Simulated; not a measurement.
## SnSe: what a change does to the field gradients

Base: a COD entry, whose atoms a relaxation with PBE at fixed cell left in place.

```xyz
2
Lattice="0.0000 3.0100 3.0100 3.0100 0.0000 3.0100 3.0100 3.0100 0.0000" Properties=species:S:1:pos:R:3 pbc="T T T"
Sn    0.0000    0.0000    0.0000
Se    3.0100    3.0100    3.0100
```

Sites (sets of like atoms) are named by element and the number of their first atom in this list.

All values are calculated (DFT, PBE, plane waves and PAW, scalar-relativistic, 420 eV cutoff, Γ-centred 13×13×13 k-points, Fermi–Dirac smearing 0.02 eV), not measured.

Gradients in 10²¹ V/m²:

| site | atoms | V_zz base | η base | V_zz variant | η variant |
| --- | --- | --- | --- | --- | --- |
| Sn | 1 | 0.00 | – | 1.44 | 0.00 |
| Se | 2 | 0.00 | – | 0.097 | 0.00 |

Q: Which change was made?
A. volume scaled by 1.06, ions relaxed
B. volume scaled by 0.98, ions relaxed
C. z compressed by 1 %, ions relaxed
D. z stretched by 1 %, ions relaxed

A: D. The largest change of V_zz is on Sn, from 0.00 to 1.44.

For the variant: Without spin–orbit coupling (the program notes it for Sn) the gradients can shift by some per cent, and by up to a factor of two, as the program warns. With a gap of 0.4 eV on this mesh, the gradients can still move by some per cent as the k-mesh gets denser.

Cost: 5 timed runs behind this (inputs of 2 atoms) took 4.1 to 7.9 s of wall time each (median 4.2 s), on one thread of Intel Xeon 6975P-C (Granite Rapids). Launch command: `dft run input.yaml --threads 1 --pin off --max-ram 3072MiB --backend cpu --events-out ev --progress --plain --runs-dir out`. The hosts were shared, so the times are rough. The program was a development build.
